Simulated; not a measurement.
Gradients around a point defect in ZrO2 with an O vacancy

Defect: an O vacancy, cell charge +2, 23 atoms; a supercell of ZrO2 (fluorite type, Fm-3m) built from a COD entry, with the ions relaxed around the defect (PBE).

Space group F-43m (No. 216); a = 10.1400 Å.

```csv
site,Wyckoff,site symmetry,x,y,z
Zr1,16e,.3m,0.3697,0.1303,0.3697
Zr4,16e,.3m,0.8721,0.8721,0.6279
O9,24g,2.mm,0.7500,0.9982,0.7500
O15,4b,-43m,0.0000,0.5000,0.0000
O16,4d,-43m,0.7500,0.7500,0.7500
O17,24f,2.mm,0.0000,0.7726,0.0000
O23,4c,-43m,0.2500,0.2500,0.2500
```

One atom of each set is listed; the run and its k-mesh use a cell of 23 atoms with edges of 7.17, 7.17, 7.17 Å.

The vacancy sits at fractional position (0.5000, 0.0000, 0.5000).

Level of theory: DFT, PBE, plane waves and PAW, scalar-relativistic, 420 eV cutoff, Γ-centred 3×3×3 k-points, Fermi–Dirac smearing 0.01 eV, cell charge +2.

C_Q = eQV_zz/h, which is 24.18 MHz for Q = 1 b and V_zz = 10²¹ V/m²; η = (V_xx − V_yy)/V_zz.

Moments used: Q(91Zr) = -176.0 mb; Q(17O) = -25.58 mb.

Problem. What gradients do the nuclei at and around the defect feel?

Solution. The run is not spin-polarised.

```
site  atoms alike  distance (Å)  V_zz (10²¹ V/m²)     η  C_Q (MHz)
 Zr1            4          2.29              8.52  0.00      -36.3
 O17            6          2.31              3.31  0.11      -2.05
  O9            6          3.59             -1.93  0.46       1.19
 Zr4            4          4.20             -1.82  0.00       7.74
 O16            1          4.39              0.00     –          0
 O23            1          4.39              0.00     –          0
 O15            1          5.07              0.00     –          0
```

In the pure host every site is cubic and has no gradient, so all of these come from the defect and its images.

The defect repeats with the cell of 23 atoms, so it feels its images. O9, Zr4, O16, O23 and O15 lie about as near to a second image as to the first, so V_zz and η there (zeros too) aren't those beside a lone defect. This high-symmetry form of ZrO2 is unstable when cold, to shifts of the oxygen columns, towards the tetragonal form. The symmetry of the cell holds that distortion back, wholly or in part, and it would change the field gradients, the more the larger the distortion. A uniform background compensates the cell's charge. Without spin–orbit coupling (the program notes it for Zr) the gradients can shift by some per cent, and by up to a factor of two, as the program warns. The cell keeps the host's lattice, and with the defect in it the PBE pressure is 12 GPa (in a charged cell this depends on the convention for the mean potential).

Timing: the run behind this (23 atoms in its input) took 70 s on one thread of Arm Neoverse V2. The command was `dft run input.yaml --threads 1 --pin off --max-ram 2560MiB --backend cpu --events-out ev --progress --plain --runs-dir out`. The machine was shared, and the program was a development build.
